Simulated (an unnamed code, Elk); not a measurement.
**Where the states of Bi$_{2}$Se$_{3}$ lie**

```cif
data_structure
_symmetry_space_group_name_H-M 'R-3m:H'
_symmetry_Int_Tables_number 166
_cell_length_a 4.1430
_cell_length_b 4.1430
_cell_length_c 28.6360
_cell_angle_alpha 90.000
_cell_angle_beta 90.000
_cell_angle_gamma 120.000
_cell_volume 425.67
loop_
_atom_site_label
_atom_site_type_symbol
_atom_site_symmetry_multiplicity
_atom_site_Wyckoff_symbol
_atom_site_fract_x
_atom_site_fract_y
_atom_site_fract_z
_atom_site_occupancy
Bi1 Bi 6 c 0.66667 0.33333 0.73413 1
Se1 Se 3 a 0.00000 0.00000 0.00000 1
Se2 Se 6 c 0.33333 0.66667 0.87837 1
```

The runs use the primitive cell with vectors (2.071, 1.196, 9.545), (-2.071, 1.196, 9.545), (0.000, -2.392, 9.545) Å, to which the k mesh refers.

The cell is COD entry 9011965, as deposited and not checked against the literature; nothing was relaxed.

Spin–orbit coupling is left out, though it moves levels of the heavy atoms by tenths of an eV or more.

Computed with DFT, PBE, all-electron APW+lo, Dirac cores, scalar-relativistic bands in Elk 11.2.3 with local patches.

Settings: a Γ-centred 6×6×6 k mesh, Fermi–Dirac smearing of 0.0136 eV, R·Kmax = 8 on the mean sphere radius, lmax = 10, no spin polarisation; the unnamed code's LAPW agrees with Elk's plain run of this crystal within 0.15 eV in the gap (where the two part, Elk's levels and gaps are left out).

(1) Which of the resolved shells contributes most in the top eV of the valence band?

(2) Tabulate the density of states.

## Answers

(1) Se p, with 51 % of all states there; Bi s follows with 7 %.

(2) States per eV and cell, averaged over 0.4 eV, from -9.8 to 5.8 eV, with energies (bin centres) from the valence-band top; empty bins are left out. The partial columns, the largest 4 alone, are parts inside the muffin-tin spheres by angular momentum, or the part between the spheres (interstitial), summed over atoms of an element.
```json
{"E (eV)": "-9.7", "total": "1.62", "interstitial": "0.30", "Se p": "0.05", "Bi p": "0.01", "Bi s": "0.84"}
{"E (eV)": "-9.4", "total": "0.77", "interstitial": "0.13", "Se p": "0.02", "Bi p": "0.00", "Bi s": "0.39"}
{"E (eV)": "-9.0", "total": "0.51", "interstitial": "0.07", "Se p": "0.01", "Bi p": "0.00", "Bi s": "0.25"}
{"E (eV)": "-8.6", "total": "0.14", "interstitial": "0.02", "Se p": "0.00", "Bi p": "0.00", "Bi s": "0.07"}
{"E (eV)": "-5.5", "total": "0.06", "interstitial": "0.03", "Se p": "0.02", "Bi p": "0.01", "Bi s": "0.00"}
{"E (eV)": "-5.1", "total": "1.51", "interstitial": "0.78", "Se p": "0.43", "Bi p": "0.27", "Bi s": "0.00"}
{"E (eV)": "-4.7", "total": "1.72", "interstitial": "0.88", "Se p": "0.50", "Bi p": "0.30", "Bi s": "0.00"}
{"E (eV)": "-4.4", "total": "2.34", "interstitial": "1.15", "Se p": "0.74", "Bi p": "0.40", "Bi s": "0.01"}
{"E (eV)": "-4.0", "total": "4.14", "interstitial": "1.97", "Se p": "1.37", "Bi p": "0.69", "Bi s": "0.02"}
{"E (eV)": "-3.6", "total": "4.44", "interstitial": "2.04", "Se p": "1.54", "Bi p": "0.72", "Bi s": "0.03"}
{"E (eV)": "-3.2", "total": "4.34", "interstitial": "1.92", "Se p": "1.57", "Bi p": "0.70", "Bi s": "0.03"}
{"E (eV)": "-2.8", "total": "5.38", "interstitial": "2.28", "Se p": "2.05", "Bi p": "0.84", "Bi s": "0.04"}
{"E (eV)": "-2.4", "total": "4.53", "interstitial": "1.86", "Se p": "1.84", "Bi p": "0.65", "Bi s": "0.05"}
{"E (eV)": "-2.0", "total": "2.64", "interstitial": "1.05", "Se p": "1.19", "Bi p": "0.28", "Bi s": "0.04"}
{"E (eV)": "-1.7", "total": "3.49", "interstitial": "1.36", "Se p": "1.77", "Bi p": "0.18", "Bi s": "0.06"}
{"E (eV)": "-1.3", "total": "5.13", "interstitial": "1.92", "Se p": "2.71", "Bi p": "0.18", "Bi s": "0.16"}
{"E (eV)": "-0.9", "total": "4.88", "interstitial": "1.76", "Se p": "2.50", "Bi p": "0.16", "Bi s": "0.32"}
{"E (eV)": "-0.5", "total": "2.00", "interstitial": "0.69", "Se p": "1.01", "Bi p": "0.08", "Bi s": "0.16"}
{"E (eV)": "-0.1", "total": "0.11", "interstitial": "0.04", "Se p": "0.06", "Bi p": "0.01", "Bi s": "0.01"}
{"E (eV)": "0.7", "total": "0.15", "interstitial": "0.06", "Se p": "0.02", "Bi p": "0.04", "Bi s": "0.00"}
{"E (eV)": "1.0", "total": "1.03", "interstitial": "0.44", "Se p": "0.17", "Bi p": "0.31", "Bi s": "0.01"}
{"E (eV)": "1.4", "total": "2.93", "interstitial": "1.25", "Se p": "0.54", "Bi p": "0.86", "Bi s": "0.02"}
{"E (eV)": "1.8", "total": "4.23", "interstitial": "1.71", "Se p": "0.84", "Bi p": "1.36", "Bi s": "0.02"}
{"E (eV)": "2.2", "total": "4.60", "interstitial": "1.79", "Se p": "0.99", "Bi p": "1.50", "Bi s": "0.03"}
{"E (eV)": "2.6", "total": "3.42", "interstitial": "1.29", "Se p": "0.83", "Bi p": "1.07", "Bi s": "0.04"}
{"E (eV)": "3.0", "total": "2.84", "interstitial": "1.04", "Se p": "0.72", "Bi p": "0.91", "Bi s": "0.02"}
{"E (eV)": "3.4", "total": "3.33", "interstitial": "1.17", "Se p": "0.91", "Bi p": "1.09", "Bi s": "0.01"}
{"E (eV)": "3.7", "total": "3.83", "interstitial": "1.31", "Se p": "1.15", "Bi p": "1.18", "Bi s": "0.01"}
{"E (eV)": "4.1", "total": "2.97", "interstitial": "1.22", "Se p": "0.82", "Bi p": "0.73", "Bi s": "0.01"}
{"E (eV)": "4.5", "total": "2.35", "interstitial": "1.17", "Se p": "0.53", "Bi p": "0.43", "Bi s": "0.00"}
{"E (eV)": "4.9", "total": "2.50", "interstitial": "1.46", "Se p": "0.43", "Bi p": "0.33", "Bi s": "0.00"}
{"E (eV)": "5.3", "total": "1.75", "interstitial": "1.16", "Se p": "0.20", "Bi p": "0.15", "Bi s": "0.00"}
{"E (eV)": "5.7", "total": "0.96", "interstitial": "0.71", "Se p": "0.05", "Bi p": "0.05", "Bi s": "0.00"}
```

Wall-clock times with 5 atoms in the input: unnamed code, 2.4 min, on 2 threads of Arm Neoverse V1. The hosts were shared, so the times are rough. The unnamed code was a development build.
